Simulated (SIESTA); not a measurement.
Runs of SIESTA 5.4.2 on TiAs. It takes space group P6_3/mmc (No. 194, hexagonal). The conventional cell has a = 3.680 Å, b = 3.680 Å, c = 6.024 Å, α = 90.00°, β = 90.00°, γ = 120.00°. Around As (site symmetry -6m2) lie 6 Ti at 2.60 Å. Around Ti (site symmetry -3m) lie 6 As at 2.60 Å. The cell is a database's computed one.

```csv
task,level,potentials or basis,cell,k mesh,optimiser,force tolerance,stress tolerance (GPa),grid cutoff,gap on the mesh (eV),pressure (GPa),V0 of scaled cells (Å³/atom),B0 (GPa)
relaxation of cell and atoms,PBEsol,"PseudoDojo 0.4 standard (PBEsol files), DZP (energy shift 0.003 Ry; two zetas on semicore shells)",relaxed,6 × 6 × 4,Broyden,0.01 eV/Å,0.05,1200 Ry,none,0.0,-,-
band structure,PBEsol,"PseudoDojo 0.4 standard (PBEsol files), DZP (energy shift 0.003 Ry; two zetas on semicore shells)",as given,8 × 8 × 5,-,-,-,800 Ry,none,-1.8,-,-
band structure,BLYP,"PseudoDojo 0.4 standard (PBE files), DZP (energy shift 0.003 Ry; two zetas on semicore shells)",as given,8 × 8 × 5,-,-,-,800 Ry,none,7.8,-,-
band structure,LDA,"PseudoDojo 0.4 standard (LDA files), DZP (energy shift 0.003 Ry; two zetas on semicore shells)",as given,8 × 8 × 5,-,-,-,800 Ry,none,(b),-,-
equation of state,LDA,"PseudoDojo 0.4 standard (LDA files), DZP (energy shift 0.003 Ry; two zetas on semicore shells)",as given,8 × 8 × 5,-,-,-,800 Ry,-,-,(a),137
equation of state,PBEsol,"PseudoDojo 0.4 standard (PBEsol files), DZP (energy shift 0.003 Ry; two zetas on semicore shells)",as given,8 × 8 × 5,-,-,-,800 Ry,-,-,17.40,129
```

Alike in all rows: no spin polarisation; smearing fermi-dirac 0.05 eV; energy shift 0.003 Ry.

Q: Estimate the missing entries.

A: (a) 16.95; (b) -5.1.

Caveats: the basis of atomic orbitals isn't converged, which shifts pressures, moduli and gaps; the cell was scaled at fixed shape and fractional positions, which overstates the stiffness of a crystal with free parameters, most of all of layers and chains (some runs); the potentials were made for another functional, which shifts forces and pressure (some runs).

A k mesh can miss the band edges, and the runs leave out spin-orbit coupling on As.

A gap of «none» marks a metal or a gap under the smearing width.

Not every run made on this cell is shown here.

Wall times with 4 atoms in the input: BLYP band structure, 2.1 min; PBEsol band structure, 2.1 min; LDA band structure, 5.3 min; PBEsol equation of state, 13 min; PBEsol cell relaxation, 18 min; LDA equation of state, 38 min. They ran on one thread of various Arm Neoverse and Intel Xeon processors. This isn't a like-for-like benchmark. The hosts were shared with other jobs, which can slow a run.
